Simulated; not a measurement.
TaS₂: what symmetry allows forces and stress to be

```
Ta S
1.0
     3.50397    0.00000    0.00000
    -1.75198    2.98767    0.01587
     0.00000    0.03205    6.04822
Ta S
1 2
Direct
  0.97271 0.00000 0.00000
  0.32653 0.62577 0.26975
  0.70076 0.37423 0.73025
```

Computed with DFT PBEsol, scalar-relativistic, plane waves, PAW.

Settings: cutoff 420 eV, Γ-centred mesh 12×12×6 on the computed 3-atom cell, Gaussian smearing of 0.10 eV; no spin polarisation.

This distorted cell has space group C2, with 2 operations.

Q: Without a calculation: in which directions can each atom feel a force?

A: A force must be left unchanged by every operation that keeps its atom in place, so it lies in the space that those operations leave fixed. Atoms that the group maps onto each other feel forces of one size.
```tsv
atom	site symmetry	operations at the site	equivalent to atom	allowed force (Cartesian)
Ta1	2	2	1	along (1.00, 0.00, 0.00)
S2	1	1	2	any direction
S3	1	1	2	any direction
```

That leaves 4 independent force components of 9, tied by 1 condition that the forces sum to zero, so 3 remain. A relaxation in this cell that keeps the symmetry moves the atoms in these directions alone.

Q: And the stress tensor?

A: It must be invariant under the point group, which leaves 4 independent components: xz, xy vanish.

Q: Do the computed values obey this?

A: Yes. Forces (eV/Å):
```
Ta1  0.454  0.000  0.000
S2  -0.227  0.543 -1.864
S3  -0.227 -0.543  1.864
```

Stress (GPa, compression positive, xx yy zz yz xz xy): -15.37 -12.59 -15.31 4.13 0.00 0.00. The program imposes the same operations on density, forces and stress, so this confirms the analysis and is no independent test of the calculation.

Spin–orbit coupling is left out, which can shift energies with elements as heavy as these. The cell holds layers, and where no dispersion correction was added their binding is poorly described. Spin polarisation was left out, and a magnetic state may lie lower.

The PBEsol single point behind this (3 atoms in its input) needed 21 s (wall time) on one thread (processor not recorded). The program was a development build.
